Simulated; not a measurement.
The system is CuO (Tenorite).

```
Cu O
1.0
     2.34185   -1.71130    0.00000
     2.34185    1.71130    0.00000
    -0.85003    0.00000    5.05787
Cu O
2 2
Cartesian
  0.7459 -0.8557 2.5289
  1.1709 0.8557 0.0000
  1.7043 0.2793 3.7934
  2.1293 -0.2793 1.2645
```

Base run:

```yaml
Program: an electronic-structure code
Functional: PBEsol
Potentials_or_basis: all-electron LAPW, scalar-relativistic
Cutoff: 406 eV
Density_cutoff: 1625 eV
Basis_error_allowed: 0.002 eV/atom
k_mesh: 10 × 10 × 5
Occupations: fermi-dirac, width 0.05 eV
Spin: no spin polarisation
Hubbard_terms: Cu d U = 6 eV
```

Its results: band gap on the k mesh none (metal or under the smearing width); pressure 0.4 GPa; largest force 0.208 eV/Å.

Question: The run is repeated on the same cell with these changes: hubbard terms from Cu d U = 6 eV to Cu d U = 8 eV. What comes out?

Answer: Band gap on the k mesh none (metal or under the smearing width); pressure 1.8 GPa; largest force 0.156 eV/Å.

Caveats: U is the effective U less J, on atomic orbitals that reach past the spheres; the run has no spin polarisation; U without spin polarisation on a metal has little footing.

Not every run made on this cell is shown here.

Time and hardware: of two timed runs behind this (inputs of 4 atoms), the shorter took 27 s of wall time and the longer 28 s, on 2 threads of Intel Xeon 6975P-C (Granite Rapids). The hosts were shared, so the times are rough. The program was a development build.
